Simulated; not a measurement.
**Te: the effect of target pressure**

The system is Te.

```
Te
1.0
     4.45400    0.00000    0.00000
    -2.22700    3.85728    0.00000
     0.00000    0.00000    5.92400
Te
3
Direct
  0.73100 0.73100 0.00000
  0.00000 0.26900 0.66667
  0.26900 0.00000 0.33333
```

Alike in all runs:

| Quantity | Value |
| --- | --- |
| Program | unnamed code |
| Task | relaxation of cell and atoms |
| Functional | PBE |
| Potentials or basis | built-in PAW |
| Cutoff | 420 eV (not typed: the program's choice for these potentials) |
| k mesh | 7 × 7 × 5 |
| Occupations | fermi-dirac, width 0.05 eV |
| Spin | no spin polarisation |

Each run relaxes the cell or the atoms first.

```tsv
target pressure	relaxed volume (Å³/atom)	gap on the mesh (eV)
0 GPa	35.14	0.62
2 GPa	32.51	0.50
5 GPa	?	?
10 GPa	26.72	none
20 GPa	23.86	none
30 GPa	22.27	none
```

**Question.** What does the run with target pressure 5 GPa give?

**Answer.** Relaxed volume 30.31 Å³/atom; gap on the mesh 0.45 eV.

Worked out: A parabola through the other rows of the relaxed volume, of slope -0.738 Å³/atom per GPa there, gives 30.53 Å³/atom, against the run's 30.31.

Caveats: the plane-wave basis is chosen anew once the cell has moved, so the energies of steps on either side of that aren't comparable; odd divisions of the mesh miss points on the zone boundary, where band edges often lie, so the gap on the mesh can be too wide (some runs); spin-orbit coupling is left out, which moves the levels of the heavy elements (some runs); the volume moved by over 15 % (some runs).

A k mesh can miss the band edges.

A gap of «none» marks a metal or a gap under the smearing width.

Cost: 6 timed runs behind this (PBE cell relaxation; inputs of 3 atoms) needed 24 to 83 s of wall time each (median 43 s), on 2 threads of Intel Xeon Platinum 8259CL (Skylake/Cascade Lake). Launch command: `dft run input.yaml --threads 2 --pin off --max-ram 5632MiB --backend cpu --events-out ev --progress --plain --runs-dir out`. The hosts were shared with other jobs. The program was a development build.
